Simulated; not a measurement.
(110) slab cut from the bulk of Si, 15 Å of vacuum:

```
CELL_PARAMETERS angstrom
3.84172 0.00000 0.00000
0.00000 5.43301 0.00000
0.00000 0.00000 24.60429
ATOMIC_POSITIONS crystal
Si 0.50000 0.00000 0.30482
Si 0.00000 0.25000 0.30482
Si 0.00000 0.50000 0.38289
Si 0.50000 0.75000 0.38289
Si 0.50000 0.00000 0.46096
Si 0.00000 0.25000 0.46096
Si 0.00000 0.50000 0.53904
Si 0.50000 0.75000 0.53904
Si 0.50000 0.00000 0.61711
Si 0.00000 0.25000 0.61711
Si 0.00000 0.50000 0.69518
Si 0.50000 0.75000 0.69518
```

Level of theory: DFT PBEsol, scalar-relativistic, plane waves, PAW. Settings: cutoff 420 eV, Γ-centred mesh 9×7×1 on the computed 12-atom cell, Gaussian smearing of 0.05 eV; no spin polarisation. A dipole correction removes the field between periodic images along c.

This base run converges in 9 iterations with a largest force of 0.572 eV/Å and a work function of 4.93 eV on the top face.

One setting at a time is then changed, some of them on purpose to poor values; changes count from the base run, energies are extrapolated to zero smearing, γ keeps the base's bulk energy, atoms stay where they are, and risky runs are capped at 50 to 100 iterations.

Q: What does each change do? at most 2 SCF iterations; k mesh 1×1×1; mixing β = 0.9; n_extra_bands = 30; k mesh 13×10×1; occupations gaussian 1.5 eV; cutoff 700 eV; cutoff 360 eV.

A:
```csv
change,outcome,SCF iterations,ΔE (meV/atom),Δγ (J/m²),Δφ top (eV),largest force (eV/Å),largest change of a force (eV/Å)
at most 2 SCF iterations,not converged,2,,,,,
k mesh 1×1×1,converged,16,+1281.6,+5.903,,2.052,1.889
mixing β = 0.9,converged,9,0.0,0.000,0.00,0.572,0.000
n_extra_bands = 30,converged,9,0.0,0.000,0.00,0.572,0.000
k mesh 13×10×1,converged,9,+0.5,+0.002,0.00,0.557,0.019
occupations gaussian 1.5 eV,converged,8,-27.9,-0.129,-0.05,0.289,0.307
cutoff 700 eV,converged,9,-0.3,,0.00,0.573,0.000
cutoff 360 eV,converged with warnings,9,+3.1,,0.00,0.571,0.002
```

Cost: 9 runs of about 5.7 core-minutes in all, on Intel Xeon Platinum 8259CL (Skylake/Cascade Lake) (shared hosts).